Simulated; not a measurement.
Runs of the program on ZrCu. Symmetry: Pm-3m, No. 221, cubic system. Conventional cell: a = 3.253 Å, b = 3.253 Å, c = 3.253 Å, α = 90.00°, β = 90.00°, γ = 90.00°. Zr (site symmetry m-3m) has 8 Cu at 2.82 Å as nearest neighbours. Around Cu (site symmetry m-3m) lie 8 Zr at 2.82 Å. The cell comes from a database or a generator and needn't be the stable form of this composition.

```tsv
level	gap on the mesh (eV)	pressure (GPa)	relaxed volume (Å³/atom)
PBE+D3(BJ)	none	0.0	(a)
PBE+D3(BJ)-ATM	none	0.0	16.90
PBE	none	0.0	17.51
PBE+D4	none	0.0	17.10
```

Alike in all rows: task relaxation of cell and atoms; potentials or basis built-in PAW; no spin polarisation; cell relaxed; k mesh 8 × 8 × 8; cutoff (eV) 420; smearing fermi-dirac 0.05 eV.

Estimate the missing entries.

(a) 16.76.

Caveats: the plane-wave basis is chosen anew once the cell has moved, so the energies of steps on either side of that aren't comparable; pairwise dispersion overbinds metals, which lowers pressure and volume (some runs).

A k mesh can miss the band edges, and the runs leave out spin-orbit coupling on Zr.

A gap of «none» marks a metal or a gap under the smearing width.

Run times: 4 timed runs behind this (inputs of 2 atoms) took 3.9 to 4.8 s of wall time each, on 2 threads of Arm Neoverse V2. Among them: PBE+D4 cell relaxation, 3.9 s; PBE+D3(BJ) cell relaxation, 4.5 s; PBE cell relaxation, 4.6 s. Each time covers all that its run computed. The hosts were shared, so the times are rough. The program was a development build.
